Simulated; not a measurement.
# Ba3Ca2Si2N6 — ⁴³Ca NMR of the central transition

Cell: a computed structure from the Materials Project (it need not be an observed phase), atoms as given.

Space group C2/c (No. 15); a = 10.1488, b = 6.8840, c = 13.4410 Å, β = 101.89°.

```
site  Wyckoff  site symmetry       x       y       z
 Ba1       4e              2  0.5000  0.0966  0.2500
 Ba3       8f              1  0.5594  0.7619  0.4927
  Ca       8f              1  0.1514  0.0612  0.2185
  Si       8f              1  0.7792  0.8514  0.0795
 N15       8f              1  0.9368  0.9536  0.1301
 N19       8f              1  0.2873  0.0906  0.0540
 N23       8f              1  0.6677  0.8979  0.1607
```

One atom of each set is listed; the run and its k-mesh use a cell of 26 atoms with edges of 6.13, 6.13, 13.44 Å.

Level of theory: DFT, r2SCAN, plane waves and PAW, scalar-relativistic, 500 eV cutoff, Γ-centred 5×5×2 k-points, Fermi–Dirac smearing 0.02 eV.

⁴³Ca has I = 7/2 and Q = -40.80 mb (Pyykkö 2018); at 11.7 T its Larmor frequency is ν₀ = 33.6 MHz. Only the quadrupole interaction is simulated: positions count from each site's isotropic chemical shift, and shift anisotropy, dipolar and J coupling are left out.

Simulated pattern of one Ca site (static powder, Gaussian broadening 0.4 kHz):

| offset (kHz) | height |
| --- | --- |
| -10.78 | 0 |
| -10.05 | 16 |
| -9.33 | 45 |
| -8.60 | 48 |
| -7.87 | 51 |
| -7.14 | 54 |
| -6.42 | 59 |
| -5.69 | 65 |
| -4.96 | 75 |
| -4.23 | 100 |
| -3.51 | 94 |
| -2.78 | 77 |
| -2.05 | 71 |
| -1.32 | 68 |
| -0.60 | 67 |
| 0.13 | 65 |
| 0.86 | 57 |
| 1.59 | 65 |
| 2.31 | 90 |
| 3.04 | 92 |
| 3.77 | 51 |
| 4.50 | 43 |
| 5.22 | 14 |
| 5.95 | 0 |

Q: Which |C_Q| and η does the pattern imply?

A: The pattern spans 15.1 kHz before broadening and its centre of gravity is at -2.21 kHz, which fixes P_Q; the places of the horns and steps fix η. That gives P_Q = 5.40 MHz, |C_Q| = 5.24 MHz and η = 0.43. The sign of C_Q can't be read from the pattern.

The largest force is 0.3 eV/Å, so the atoms aren't at the calculated equilibrium and relaxing them would move these values.

Run time: the run behind this (26 atoms in its input) took 91 s (wall time) on one thread of Intel Xeon 6975P-C (Granite Rapids). Command: `dft run input.yaml --threads 1 --pin off --max-ram 2560MiB --backend cpu --events-out ev --progress --plain --runs-dir out`. The host was shared, so the time is rough. The program was a development build.
